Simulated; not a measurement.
## What is wrong with this input? (ZrS)

Intended: ZrS, r2SCAN, plane waves and PAW. The input:

```yaml
crystal:
  lattice:
    - [0.0, 2.625, 2.625]
    - [2.625, 0.0, 2.625]
    - [2.625, 2.625, 0.0]
  atoms:
    - { symbol: Zr, position: [0.0, 0.0, 0.0] }
    - { symbol: S, position: [0.5, 0.5, 0.5], spin: 2.0 }
basis:
  ecutwfc: 500
kpoints:
  mp_grid: { grid: [14, 14, 14] }
hamiltonian:
  xc: r2scan
scf:
  occupations: { method: gaussian, width: 0.1 }
output:
  forces: true
  stress: true
  eigenvalues: true
  populations: true
magnetization:
  spin_polarized: false
```

Command:

```bash
dft run input.yaml --threads 1 --pin off --max-ram 2560MiB --backend cpu --events-out ev --progress --plain --runs-dir out
```

From the log:

```text
Error: inconsistent input (magnetization.spin_polarized): false but per-atom `spin:`, `per_species`, `initial_magnetization`, `magnetic_field`, or `spin_locking` is set
```

Task: Name the fault and the cure.

Result: The fault is starting moments without spin polarisation. Moments need two spin channels. The cure is the moments removed, as this run is meant to be without spin (a magnetic crystal would need spin polarisation switched on instead).

Mended input, as a difference:

```diff
 crystal:
   atoms:
-    - { symbol: S, position: [0.5, 0.5, 0.5], spin: 2.0 }
+    - { symbol: S, position: [0.5, 0.5, 0.5] }
-magnetization:
-  spin_polarized: false
```

The mended run converges, with a pressure of -1.98 GPa, no gap.

Time of the mended run: 5.2 s on 1 thread of Intel(R) Xeon(R) Platinum 8559C (Emerald Rapids), with other jobs on the host, peak memory 0.53 GiB.